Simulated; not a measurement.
# BaO: further runs on the relaxed cell

This session takes BaO and sets out to fit an equation of state and compute the optical spectrum.

Method: DFT PBE, scalar-relativistic, plane waves, PAW.

## 1. The starting structure

Symmetry: P6_3/mmc, No. 194, hexagonal system. The conventional cell has a = 3.813 Å, b = 3.813 Å, c = 6.643 Å, α = 90.00°, β = 90.00°, γ = 120.00°. Ba (site symmetry -6m2) has 6 O at 2.76 Å as nearest neighbours. O (site symmetry -3m) has 6 Ba at 2.76 Å as nearest neighbours.

Coordinates:

```cif
data_structure
_symmetry_space_group_name_H-M 'P 1'
_symmetry_Int_Tables_number 1
_cell_length_a 3.8129
_cell_length_b 3.8129
_cell_length_c 6.6434
_cell_angle_alpha 90.000
_cell_angle_beta 90.000
_cell_angle_gamma 120.000
_cell_volume 83.64
loop_
_atom_site_label
_atom_site_type_symbol
_atom_site_fract_x
_atom_site_fract_y
_atom_site_fract_z
_atom_site_occupancy
Ba1 Ba 0.33333 0.66667 0.25000 1
Ba2 Ba 0.66667 0.33333 0.75000 1
O1 O 0.00000 0.00000 0.50000 1
O2 O 0.00000 0.00000 0.00000 1
```

It goes back to an entry of the Materials Project, which need not be the stable form.

It is the result of an earlier relaxation at this level (volume 20.91 Å³/atom; gap on the mesh: 2.56 eV).

## 2. Volume × 0.97

Contents of input.yaml:

```yaml
crystal:
  lattice:
    - [3.7744084605, 0.0, 0.0]
    - [-1.8872042303, 3.2687336111, 0.0]
    - [0.0, 0.0, 6.576244137]
  atoms:
    - { symbol: Ba, position: [0.3333333333, 0.6666666667, 0.25] }
    - { symbol: Ba, position: [0.6666666667, 0.3333333333, 0.75] }
    - { symbol: O, position: [0.0, 0.0, 0.5] }
    - { symbol: O, position: [0.0, 0.0, 0.0] }
basis:
  ecutwfc: 420
kpoints:
  mp_grid: { grid: [9, 9, 4] }
hamiltonian:
  xc: pbe
scf:
  occupations: { method: gaussian, width: 0.02 }
output:
  forces: true
  stress: true
  eigenvalues: true
relax:
  adjacent_minimum: "off"
  f_tol: 0.01
  max_steps: 30
  cell: { stress_tol: 0.1, fix: [volume] }
```

Command:

```console
> dft run input.yaml --threads 1 --pin off --max-ram 2560MiB --backend cpu --events-out ev --progress --plain --runs-dir out
```

Log:

```text
Warning: RAYON_NUM_THREADS=1 ignored (pool sized by the plan → 1); use --threads N
Engine: dft, aarch64-unknown-linux-gnu
Pseudopotentials: kind: paw
Pseudopotential: Ba, paw, valence charge 10, recommended cutoff 420 eV (normal), Ba.paw
Pseudopotential: O, paw, valence charge 6, recommended cutoff 420 eV (normal), O.paw
Functional definition: PBE
  parameter kappa = 0.804
  parameter beta = 0.06672455060314922
  exchange = pbe_x(kappa = kappa, mu = beta*pi^2/3)
  correlation = pbe_c(beta = beta)
Crystal: 4 atoms, lattice volume = 81.135 Å³
Basis set: ecut = 420 eV, 1581 PW (Γ), exchange–correlation on 54×54×90 points (8 copies of the dense FFT grid, shifted against one another)
Bands: 20, of which v1, the nominal top of the filled ones, is band 16 counted from 1 (15 counted from 0)
Symmetry: 24 space group operations
Space group: P63/mmc (ITA 194), of the structure as read, at distance tolerance 4.3e-5 Å
k-points: 36 of 324
Non-local potential: Ba, projectors of the file, l = 0: 3, l = 1: 2, l = 2: 2, l = 3: 2
Non-local potential: O, projectors of the file, l = 0: 2, l = 1: 2, l = 2: 1
PAW form: soft (Blöchl's): semilocal exchange-correlation on the pseudo side does not see the compensation charge
PAW one-centre angular grid: Ba, 194 points (default); XC on 64 Gauss nodes
PAW one-centre angular grid: O, 110 points (default); XC on 64 Gauss nodes
Initial density: superposition of atomic densities (neutral atoms: chi_scale 0, normalization atom), corrected by the library's trained network
Initial wavefunctions: pseudopotential atomic-orbital guess
Functional: x = pbe(κ = 0.804, μ = 0.2195149727645171), c = pbe(β = 0.06672455060314922)
SCF iter   1: F=—  HF=-13038.985776 eV  |F-HF|=—  |Δ(HF+E_count)|=         —  Δρ=3.06e-3  dr2=4.72e-3  ethr=1.77e-3  ⟨swp⟩=6.9  Hψ=4228  notcnv=0
preconditioner: auto → Resta (q_TF=auto, 2.336 Å⁻¹)  ε∞=4.3  [insulator: Δε(μ)=2.582 eV  Ē_g=12.060 eV  σ=0.020 eV  W_gap=1.00  n_scr=22 (ndim 8)  ℏωp=21.8 eV  f_vac=0.000  D(μ)=0.00/eV (n_scr^D=0)  ε∞_Penn≈4.3]
SCF iter   2: F=—  HF=-13038.986225 eV  |F-HF|=—  |Δ(HF+E_count)|=   4.49e-4  Δρ=1.91e-3  dr2=1.80e-3  ethr=1.47e-5  ⟨swp⟩=2.1  Hψ=1395  notcnv=0
SCF iter   3: F=—  HF=-13038.986052 eV  |F-HF|=—  |Δ(HF+E_count)|=   1.73e-4  Δρ=8.56e-4  dr2=2.39e-4  ethr=5.64e-6  ⟨swp⟩=2.0  Hψ=1021  notcnv=0
SCF iter   4: F=—  HF=-13038.986170 eV  |F-HF|=—  |Δ(HF+E_count)|=   1.18e-4  Δρ=1.99e-4  dr2=3.35e-5  ethr=7.47e-7  ⟨swp⟩=2.1  Hψ=1199  notcnv=0
SCF iter   5: F=—  HF=-13038.986185 eV  |F-HF|=—  |Δ(HF+E_count)|=   1.50e-5  Δρ=2.71e-5  dr2=6.25e-7  ethr=1.05e-7  ⟨swp⟩=2.1  Hψ=1022  notcnv=0
SCF iter   6: F=-13038.986185 eV  HF=-13038.986185 eV  |F-HF|=2.04e-8  |Δ(HF+E_count)|=   4.95e-7  Δρ=6.96e-6  dr2=4.09e-8  ethr=3.13e-10  ⟨swp⟩=7.0  Hψ=3709  notcnv=0
SCF 1 converged in 6 iterations: F = -13038.986185 eV  dr2 = 4.09e-8
relax step   1: F+E_penalty+E_count = -13038.98618517 eV  Δ(F+E_penalty+E_count) = +0.000e0 eV  max|allowed force component| = 1.373e-18 eV/Å  Δτ_max = 0.0000 Å  P = +2.183 GPa  Ω = 81.135 Å³  fix = [volume]  reactions: volume +2.183 GPa  (6 SCF iters, dr2 threshold 1.00e-7 eV, accepted)
Basis set: ecut = 420 eV, 1583 PW (Γ), exchange–correlation on 54×54×90 points (8 copies of the dense FFT grid, shifted against one another)
Initial density: handed on by an earlier stage of this run
Initial wavefunctions: those handed on with the density
iter 1 solved again at ethr=1.12e-7 eV; its pass at ethr=3.10e-3 eV (dr2=3.58e-5 eV) is discarded
SCF iter   1: F=—  HF=-13038.985941 eV  |F-HF|=—  |Δ(HF+E_count)|=         —  Δρ=2.84e-4  dr2=6.15e-5  ethr=1.12e-7  ⟨swp⟩=3.1  Hψ=4891  notcnv=0
preconditioner: auto → Resta (q_TF=auto, 2.336 Å⁻¹)  ε∞=4.3  [insulator: Δε(μ)=2.579 eV  Ē_g=12.058 eV  σ=0.020 eV  W_gap=1.00  n_scr=22 (ndim 8)  ℏωp=21.8 eV  f_vac=0.000  D(μ)=0.00/eV (n_scr^D=0)  ε∞_Penn≈4.3]
SCF iter   2: F=—  HF=-13038.985946 eV  |F-HF|=—  |Δ(HF+E_count)|=   4.52e-6  Δρ=1.60e-4  dr2=1.93e-5  ethr=1.12e-7  ⟨swp⟩=2.1  Hψ=955  notcnv=0
SCF iter   3: F=—  HF=-13038.985946 eV  |F-HF|=—  |Δ(HF+E_count)|=   2.79e-7  Δρ=1.12e-4  dr2=1.04e-5  ethr=6.03e-8  ⟨swp⟩=2.8  Hψ=1255  notcnv=0
SCF iter   4: F=—  HF=-13038.985944 eV  |F-HF|=—  |Δ(HF+E_count)|=   1.57e-6  Δρ=1.90e-5  dr2=2.27e-7  ethr=3.24e-8  ⟨swp⟩=2.0  Hψ=935  notcnv=0
SCF iter   5: F=-13038.985944 eV  HF=-13038.985944 eV  |F-HF|=1.01e-8  |Δ(HF+E_count)|=   1.84e-7  Δρ=2.98e-6  dr2=5.66e-9  ethr=1.82e-10  ⟨swp⟩=5.4  Hψ=3383  notcnv=0
SCF 2 converged in 5 iterations: F = -13038.985944 eV  dr2 = 5.66e-9
relax step   2: F+E_penalty+E_count = -13038.98594435 eV  Δ(F+E_penalty+E_count) = +2.408e-4 eV  max|allowed force component| = 4.626e-18 eV/Å  Δτ_max = 0.0000 Å  P = +2.149 GPa  Ω = 81.135 Å³  energy of the carried Pulay correction = +3.506e-6 eV  fix = [volume]  (5 SCF iters, dr2 threshold 5.82e-8 eV, rejected (line search))
iter 1 solved again at ethr=4.54e-8 eV; its pass at ethr=3.10e-3 eV (dr2=1.45e-5 eV) is discarded
SCF iter   1: F=—  HF=-13038.986249 eV  |F-HF|=—  |Δ(HF+E_count)|=         —  Δρ=1.91e-4  dr2=2.75e-5  ethr=4.54e-8  ⟨swp⟩=3.0  Hψ=4913  notcnv=0
preconditioner: auto → Resta (q_TF=auto, 2.336 Å⁻¹)  ε∞=4.3  [insulator: Δε(μ)=2.579 eV  Ē_g=12.057 eV  σ=0.020 eV  W_gap=1.00  n_scr=22 (ndim 8)  ℏωp=21.8 eV  f_vac=0.000  D(μ)=0.00/eV (n_scr^D=0)  ε∞_Penn≈4.3]
SCF iter   2: F=—  HF=-13038.986258 eV  |F-HF|=—  |Δ(HF+E_count)|=   9.04e-6  Δρ=1.08e-4  dr2=8.71e-6  ethr=4.54e-8  ⟨swp⟩=2.4  Hψ=1065  notcnv=0
SCF iter   3: F=—  HF=-13038.986257 eV  |F-HF|=—  |Δ(HF+E_count)|=   1.14e-6  Δρ=7.83e-5  dr2=4.94e-6  ethr=2.72e-8  ⟨swp⟩=2.7  Hψ=1246  notcnv=0
SCF iter   4: F=—  HF=-13038.986254 eV  |F-HF|=—  |Δ(HF+E_count)|=   2.25e-6  Δρ=1.27e-5  dr2=1.01e-7  ethr=1.54e-8  ⟨swp⟩=2.0  Hψ=936  notcnv=0
SCF iter   5: F=—  HF=-13038.986255 eV  |F-HF|=—  |Δ(HF+E_count)|=   9.81e-7  Δρ=1.96e-6  dr2=2.42e-9  ethr=3.15e-10  ⟨swp⟩=2.3  Hψ=1177  notcnv=0
SCF iter   6: F=-13038.986255 eV  HF=-13038.986255 eV  |F-HF|=4.51e-10  |Δ(HF+E_count)|=   5.36e-9  Δρ=4.88e-7  dr2=1.49e-10  ethr=1.00e-12  ⟨swp⟩=3.3  Hψ=3272  notcnv=0
SCF 3 converged in 6 iterations: F = -13038.986255 eV  dr2 = 1.49e-10
relax step   3: F+E_penalty+E_count = -13038.98625528 eV  Δ(F+E_penalty+E_count) = -7.011e-5 eV  max|allowed force component| = 3.759e-18 eV/Å  Δτ_max = 0.0000 Å  P = +2.172 GPa  Ω = 81.135 Å³  energy of the carried Pulay correction = +1.118e-6 eV  fix = [volume]  reactions: volume +2.172 GPa  (6 SCF iters, accepted)
Initial wavefunctions: pseudopotential atomic-orbital guess (no wavefunctions were taken with the density)
iter 1 solved again at ethr=6.60e-7 eV; its pass at ethr=3.10e-3 eV (dr2=2.11e-4 eV) is discarded
SCF iter   1: F=—  HF=-13038.986247 eV  |F-HF|=—  |Δ(HF+E_count)|=         —  Δρ=1.25e-5  dr2=6.04e-9  ethr=6.60e-7  ⟨swp⟩=2.2  Hψ=5828  notcnv=0
eigensolver tolerance schedule: the retry pair's looser diagonalisation over-reported the residual by 35015.08 of it (diagonalisation noise at an unbounded share of the residual, at the tolerance the schedule requests for it); recorded, not acted on — ethr = c·dr2/N_el stays at c = 1.0e-1
preconditioner: auto → Resta (q_TF=auto, 2.336 Å⁻¹)  ε∞=4.3  [insulator: Δε(μ)=2.577 eV  Ē_g=12.057 eV  σ=0.020 eV  W_gap=1.00  n_scr=22 (ndim 8)  ℏωp=21.8 eV  f_vac=0.000  D(μ)=0.00/eV (n_scr^D=0)  ε∞_Penn≈4.3]
SCF iter   2: F=—  HF=-13038.986262 eV  |F-HF|=—  |Δ(HF+E_count)|=   1.43e-5  Δρ=6.26e-6  dr2=1.58e-9  ethr=1.89e-11  ⟨swp⟩=3.1  Hψ=1856  notcnv=0
SCF iter   3: F=—  HF=-13038.986262 eV  |F-HF|=—  |Δ(HF+E_count)|=   3.80e-7  Δρ=1.76e-6  dr2=6.86e-10  ethr=4.93e-12  ⟨swp⟩=2.0  Hψ=1224  notcnv=0
SCF iter   4: F=-13038.986262 eV  HF=-13038.986262 eV  |F-HF|=7.88e-10  |Δ(HF+E_count)|=   2.18e-8  Δρ=3.66e-7  dr2=3.69e-11  ethr=1.00e-12  ⟨swp⟩=3.4  Hψ=3134  notcnv=0
SCF 4 converged in 4 iterations: F = -13038.986262 eV  dr2 = 3.69e-11
relax step   4: F+E_penalty+E_count = -13038.98626197 eV  Δ(F+E_penalty+E_count) = -6.691e-6 eV  max|allowed force component| = 3.759e-18 eV/Å  Δτ_max = 0.0000 Å  P = +2.173 GPa  Ω = 81.135 Å³  fix = [volume]  reactions: volume +2.173 GPa  stress off target by 4.65e-3 GPa on what of the cell is left free  SCF on the basis re-selected at this cell (its energy is not comparable with the rows above)  (4 SCF iters)
basis re-selected at this cell: Δ(F+E_penalty+E_count) = -6.691e-6 eV, ΔP = +0.000 GPa vs the last step (what re-selecting the basis moved, of the pressure what is left beyond the Pulay correction that the steps carried, after the strain that the cell walked since its last selection, with what the two solves' SCF thresholds leave and, on support functions, any second-order correction that the steps lacked; it is no measure of the basis error at this ecutwfc). This SCF's stress stands 4.65e-3 GPa from its target on what of the cell is left free (relax.cell.stress_tol is 1.00e-1 GPa) and its largest allowed force component is 3.76e-18 eV/Å (relax.f_tol is 1.00e-2 eV/Å): within both
SCF converged after 4 iterations
Free energy (F): -13038.986262 eV
Harris-Foulkes:  -13038.986262 eV  (|F-HF|=7.88e-10)
Internal energy: -13038.986262 eV  (E = F + TS)
E sigma→0 (E₀):  -13038.986262 eV
Fermi energy:    10.440873 eV
--- Per-component energies (eV) ---
  E_band       = -10.989503
  E_kinetic    = 691.598676
  E_local      = -1089.529509  (includes V_loc(G=0)·N_el)
  E_nonlocal   = 210.382132
  E_hartree    = 392.231915
  E_xc         = -488.573618
  E_vxc        = -465.991139  (∫ρ·V_xc dr)
  E_paw        = -10767.043266  (= ΣΔE_a)
  E_vpaw       = -141.918366  (= ΣTr[D̂ρ^β])
  E_aug_tail   = 0.004784  (compensation charges beyond the density's cutoff)
  E_ewald      = -1988.057375
  E_smearing   = -0.000000  (= −TS)
  E_closure    = -0.000000  (closes the sum)
  Σ components = -13038.986262   (vs F -13038.986262, Δ=0.00e0)
--- Forces (eV/Å), atoms counted from 1 ---
  atom   1  Ba    -0.00000000    -0.00000000     0.00000000
  atom   2  Ba     0.00000000     0.00000000    -0.00000000
  atom   3  O      0.00000000     0.00000000     0.00000000
  atom   4  O      0.00000000     0.00000000     0.00000000
  max |Σ_I F_I| component: 4.34e-19 eV/Å
--- Stress (GPa, compression-positive) ---
        2.170217       0.000000       0.000000
        0.000000       2.170217       0.000000
        0.000000       0.000000       2.177187
  P = ⅓ Tr σ = 2.1725 GPa (21.725 kbar)
--- Band table (eV; the first three rows and the last of 36) ---
  k-point 0: bands = ["-16.6542", "-16.3994", "-6.7399", "-5.9277", "-1.1412", "-1.0975", "-1.0975", "-1.0451", "-1.0144", "-1.0144", "7.0411", "8.1711", "8.1711", "8.2339", "8.2339", "9.1524", "12.5307", "13.0361", "13.3926", "14.4720"]
  k-point 1: bands = ["-16.6185", "-16.4385", "-6.6208", "-6.0463", "-1.1380", "-1.0851", "-1.0851", "-1.0690", "-1.0263", "-1.0263", "7.2778", "8.1650", "8.1650", "8.2097", "8.2097", "8.7204", "12.9641", "13.1329", "13.6858", "14.7207"]
  k-point 2: bands = ["-16.5302", "-16.5302", "-6.3334", "-6.3334", "-1.1138", "-1.1138", "-1.0555", "-1.0555", "-1.0555", "-1.0555", "7.9165", "7.9165", "8.1724", "8.1724", "8.1724", "8.1724", "13.2758", "13.2758", "14.9197", "14.9197"]
  k-point 35: bands = ["-16.2526", "-16.2526", "-6.4162", "-6.4162", "-2.4527", "-2.4527", "-1.5293", "-1.5293", "-1.3245", "-1.3245", "7.2737", "7.2737", "8.3096", "8.3096", "9.1288", "9.1288", "13.9422", "13.9422", "14.6199", "14.6199"]
--- Relaxed structure (3 steps of the walk, 2 accepted, 1 SCFs on fresh bases) ---
  F+E_penalty+E_count = -13038.98626197 eV   max|allowed force component| = 3.759e-18 eV/Å   (the final SCF, on the basis selected at the relaxed cell)
  cell:  # Å, volume = 81.1346 Å³
    - [3.7721683999515894, 2.8850339240718936e-11, -4.147406630611103e-20]
    - [-1.88608420000078, 3.26679366169655, 2.0737033153329833e-20]
    - [-7.226127967744517e-20, -7.801624217532441e-34, 6.584056916093672]
  atoms:
    - { symbol: Ba, position: [0.33333333333333337, 0.6666666666666667, 0.24999999999999997] }
    - { symbol: Ba, position: [0.6666666666666667, 0.3333333333333333, 0.7499999999999999] }
    - { symbol: O, position: [-1.0381966106462443e-34, -7.671843524662001e-37, 0.49999999999999994] }
    - { symbol: O, position: [-1.0255664757378361e-34, 1.5343687158052531e-37, -4.161814868970105e-49] }
```

Wall time 13 s (1 thread of Arm Neoverse V2, shared host); peak memory 0.36 GiB.

Relaxation path:

```csv
step,E - E(step 1) (eV/cell),largest force component (eV/Å),pressure (GPa),volume (Å³)
1,0.0000,0.0000,2.18,81.13
2,0.0002,0.0000,2.15,81.13
3,-0.0001,0.0000,2.17,81.13
4,-0.0001,0.0000,2.17,81.13
```

Step 1 is the start. Step 4 repeats the geometry before it on a plane-wave basis chosen anew for that cell, so its energy need not be comparable with the rows above. Step 2 was tried and not accepted.

|  | before | after | change |
| --- | --- | --- | --- |
| a (Å) | 3.774 | 3.772 | -0.1 % |
| b (Å) | 3.774 | 3.772 | -0.1 % |
| c (Å) | 6.576 | 6.584 | +0.1 % |
| volume (Å³/atom) | 20.28 | 20.28 | 0.0 % |
| shortest distance (Å) | 2.730 | 2.730 | 0.0 % |
| space group (0.01 Å) | P6_3/mmc | P6_3/mmc | same |

The run keeps the 24 symmetry operations of the start, so it could not have lowered the symmetry.

[end of part 1 of 4]
